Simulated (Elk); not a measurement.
**GaN: equation of state with LDA**

GaN:

```xyz
2
Lattice="0.0000 2.2535 2.2535 2.2535 0.0000 2.2535 2.2535 2.2535 0.0000" Properties=species:S:1:pos:R:3 pbc="T T T"
Ga    0.0000    0.0000    0.0000
N     1.1268    1.1268    1.1268
```

The cell is a database's computed one.

- Program: Elk 11.2.3 (patched build)
- Task: equation of state
- Functional: LDA
- Potentials or basis: APW+lo converged
- rgkmax: 10
- k mesh: 10 × 10 × 10
- Occupations: fermi-dirac, width 0.05 eV
- Spin: no spin polarisation
- Muffin-tin radii: Ga 1.96, N 1.47 bohr
- gmaxvr: 20
- lmaxapw: 10
- lmaxo: 8
- nrmtscf: 1.5
- nxlo: 2
- lorbcnd: yes
- nempty: 8
- epspot: 1e-06
- epsengy: 1e-05
- maxscl: 120
- tforce: yes

The equilibrium volume is 11.08 Å³/atom, the bulk modulus is 202 GPa and the pressure derivative of the bulk modulus is 4.4.

Energy against volume, from the lowest point:
```csv
volume (Å³/atom),energy (meV/atom)
10.757,5.66
10.986,0.00
11.215,0.58
11.444,6.70
11.673,17.85
11.902,33.47
12.131,53.07
```

All runs of the series together: 29 min on 2 threads of Arm Neoverse V2 (shared host).
